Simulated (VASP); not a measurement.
The system is TiRh.

```
CELL_PARAMETERS angstrom
2.98800 0.00000 0.00000
0.00000 2.98800 0.00000
0.00000 0.00000 3.35000
ATOMIC_POSITIONS crystal
Rh 0.00000 0.00000 0.00000
Ti 0.50000 0.50000 0.50000
```

| Quantity | Value |
| --- | --- |
| Program | VASP 6.6.1 |
| Task | relaxation of cell and atoms |
| Functional | LDA |
| Potentials or basis | VASP PAW LDA potentials, release 64 (Rh_pv, Ti_sv) |
| Cutoff | 600 eV |
| k mesh | 8 × 8 × 8 |
| Occupations | fermi-dirac, width 0.05 eV |
| Spin | no spin polarisation |

At the start: pressure -11.5 GPa; volume 14.95 Å³/atom.

Where does the relaxation end?

Over 11 steps the energy falls by 39.0 meV/atom and the volume is 14.09 Å³/atom (-5.8 %); space group P4/mmm (No. 123, to 0.05 Å).

The path:
```csv
step,energy change (eV),largest force (eV/Å),pressure (GPa),volume (Å³)
1,0.0000,0.0000,-11.55,29.91
2,0.1437,0.0000,27.81,25.48
3,-0.0674,0.0000,-0.20,28.21
4,-0.0675,0.0000,0.15,28.17
5,-0.0675,0.0000,0.42,28.13
6,-0.0730,0.0000,0.50,28.12
7,-0.0762,0.0000,1.02,28.05
8,-0.0778,0.0000,0.85,28.08
9,-0.0778,0.0000,0.81,28.08
10,-0.0766,0.0000,-1.91,28.43
11,-0.0781,0.0000,0.00,28.18
```

Final structure:
```cif
data_structure
_symmetry_space_group_name_H-M 'P 1'
_symmetry_Int_Tables_number 1
_cell_length_a 2.8857
_cell_length_b 2.8857
_cell_length_c 3.3843
_cell_angle_alpha 90.000
_cell_angle_beta 90.000
_cell_angle_gamma 90.000
_cell_volume 28.18
loop_
_atom_site_label
_atom_site_type_symbol
_atom_site_fract_x
_atom_site_fract_y
_atom_site_fract_z
_atom_site_occupancy
Rh1 Rh 0.00000 0.00000 0.00000 1
Ti1 Ti 0.50000 0.50000 0.50000 1
```

The LDA cell relaxation behind this (2 atoms in its input) needed 3.1 min of wall time on one MPI rank of Intel Xeon Platinum 8488C (Sapphire Rapids). Launch command: `mpirun -np 1 vasp_std > vasp.out`. The host was shared with other jobs, which can slow a run.
